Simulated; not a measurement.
# Calculated with an electronic-structure code: CdPtF₆, relaxation

Run with:

```bash
dft run input.yaml --threads 2 --pin off --max-ram 3584MiB --backend cpu --events-out ev --progress --plain --runs-dir out
```

The input file (plane waves):

```yaml
crystal:
  lattice:
    - [5.187925, 0.0, 0.0]
    - [-2.593963, 4.492877, 0.0]
    - [-2.593963, 1.497626, 4.940926]
  atoms:
    - { symbol: F, position: [0.248, 0.085, 0.787] }
    - { symbol: F, position: [0.915, 0.376, 0.787] }
    - { symbol: F, position: [0.624, 0.752, 0.787] }
    - { symbol: F, position: [0.752, 0.915, 0.213] }
    - { symbol: F, position: [0.085, 0.624, 0.213] }
    - { symbol: F, position: [0.376, 0.248, 0.213] }
    - { symbol: Cd, position: [0.5, 0.5, 0.5] }
    - { symbol: Pt, position: [0.0, 0.0, 0.0] }
  symmetry: { tolerance: 0.0003 }
kpoints:
  mp_grid: { grid: [4, 4, 4], shift: [0, 0, 0] }
magnetization:
  spin_polarized: false
scf:
  occupations: { method: fermi_dirac }
  lower_state_search: "off"
hamiltonian:
  pseudopotentials: { kind: paw }
  xc: pbe
basis:
  ecutwfc: 420
  fft_grid_basis: typed
relax:
  max_steps: 60
  cell: { p_target: 0.0 }
  f_tol: 0.03
output:
  forces: true
  stress: true
  eigenvalues: true
  bader: true
  populations: true
  elf: true
  write_potential: true
  volumetric_format: npy
  dos:
    e_range: [-12, 8]
    de: 0.05
    projected: { site_lists: { Cd: [Cd], F: [F], Pt: [Pt] } }
  write_density: true
checkpoint:
  read: saved_state
```

Origin of the cell: a database entry, scaled a little.

The smearing width isn't typed, so it takes its default of 0.1 eV.

The saved state is a converged single point of the same cell.

Steps («new basis» is an SCF on plane waves selected anew at the same cell):

| step | ΔF (meV/atom) | max force component (eV/Å) | P (GPa) | volume (Å³) | SCF iterations | step was |
| --- | --- | --- | --- | --- | --- | --- |
| 1 | 0.0 | 0.571 | 5.38 | 115.17 | 6 | accepted |
| 2 | -20.0 | 0.143 | 0.32 | 120.21 | 7 | accepted |
| 3 | -22.7 | 0.018 | -0.07 | 118.94 | 7 | accepted |
| 4 | -23.0 | 0.009 | -0.03 | 118.46 | 7 | accepted |
| 5 | -25.1 | 0.008 | 0.27 | 118.46 | 7 | new basis |
| 6 | -24.8 | 0.006 | 0.05 | 119.49 | 6 | accepted |
| 7 | -24.5 | 0.003 | -0.04 | 119.92 | 7 | accepted |
| 8 | -25.5 | 0.003 | 0.00 | 119.92 | 6 | new basis |
| 9 | -25.3 | 0.001 | -0.01 | 120.16 | 7 | accepted |
| 10 | -25.5 | 0.001 | 0.00 | 120.16 | 5 | new basis |

Step 1, with forces in eV/Å:

```xyz
8
Lattice="5.188 0.000 0.000 -2.594 4.493 0.000 -2.594 1.498 4.941" Properties=species:S:1:pos:R:3:forces:R:3 pbc="T T T" step=1
F    -0.975    1.561    3.889    0.358   -0.127   -0.571
F     1.730    2.868    3.889   -0.069    0.374   -0.571
F    -0.755    4.557    3.889   -0.289   -0.247   -0.571
F     0.975    4.430    1.052   -0.358    0.127    0.571
F    -1.730    3.123    1.052    0.069   -0.374    0.571
F     0.755    1.433    1.052    0.289    0.247    0.571
Cd    0.000    2.995    2.470    0.000    0.000    0.000
Pt    0.000    0.000    0.000    0.000    0.000    0.000
```

Step 2, with forces in eV/Å:

```xyz
8
Lattice="5.303 0.000 0.000 -2.652 4.593 0.000 -2.652 1.531 4.935" Properties=species:S:1:pos:R:3:forces:R:3 pbc="T T T" step=2
F    -1.047    1.575    3.815    0.059   -0.031   -0.143
F     1.811    2.898    3.815   -0.003    0.067   -0.143
F    -0.764    4.712    3.815   -0.057   -0.036   -0.143
F     1.047    4.549    1.121   -0.059    0.031    0.143
F    -1.811    3.226    1.121    0.003   -0.067    0.143
F     0.764    1.411    1.121    0.057    0.036    0.143
Cd    0.000    3.062    2.468    0.000    0.000    0.000
Pt    0.000    0.000    0.000    0.000    0.000    0.000
```

Step 3, with forces in eV/Å:

```xyz
8
Lattice="5.285 0.000 0.000 -2.643 4.577 0.000 -2.643 1.526 4.916" Properties=species:S:1:pos:R:3:forces:R:3 pbc="T T T" step=3
F    -1.050    1.534    3.768   -0.011   -0.014    0.009
F     1.839    2.901    3.768    0.018   -0.002    0.009
F    -0.789    4.719    3.768   -0.007    0.016    0.009
F     1.050    4.569    1.148    0.011    0.014   -0.009
F    -1.839    3.202    1.148   -0.018    0.002   -0.009
F     0.789    1.384    1.148    0.007   -0.016   -0.009
Cd    0.000    3.052    2.458    0.000    0.000    0.000
Pt    0.000    0.000    0.000    0.000    0.000    0.000
```

Step 5, with forces in eV/Å:

```xyz
8
Lattice="5.274 0.000 0.000 -2.637 4.568 0.000 -2.637 1.523 4.918" Properties=species:S:1:pos:R:3:forces:R:3 pbc="T T T" step=5
F    -1.046    1.521    3.768   -0.006   -0.004    0.008
F     1.842    2.901    3.768    0.006   -0.003    0.008
F    -0.797    4.712    3.768   -0.001    0.007    0.008
F     1.046    4.569    1.150    0.006    0.004   -0.008
F    -1.842    3.189    1.150   -0.006    0.003   -0.008
F     0.797    1.378    1.150    0.001   -0.007   -0.008
Cd    0.000    3.045    2.459    0.000    0.000    0.000
Pt    0.000    0.000    0.000    0.000    0.000    0.000
```

Step 10, with forces in eV/Å:

```xyz
8
Lattice="5.326 0.000 0.000 -2.663 4.612 0.000 -2.663 1.537 4.892" Properties=species:S:1:pos:R:3:forces:R:3 pbc="T T T" step=10
F    -1.067    1.556    3.747    0.000    0.001    0.000
F     1.849    2.910    3.747   -0.001    0.000    0.000
F    -0.782    4.759    3.747    0.001   -0.001    0.000
F     1.067    4.594    1.145    0.000   -0.001    0.000
F    -1.849    3.240    1.145    0.001    0.000    0.000
F     0.782    1.391    1.145   -0.001    0.001    0.000
Cd    0.000    3.075    2.446    0.000    0.000    0.000
Pt    0.000    0.000    0.000    0.000    0.000    0.000
```

| Item | Value |
| --- | --- |
| Free energy lowered by | 25.5 meV/atom |
| Volume change | 4.34 % |
| Final pressure | 0.00 GPa |
| Relaxation steps listed | 10 |

Caveats: no spin-orbit coupling, though heavy elements are present; the relaxation held the start's symmetry, so the end may be a saddle point.

It ran for 62 s of wall time on 2 CPU thread(s) of a shared host, from a saved density.
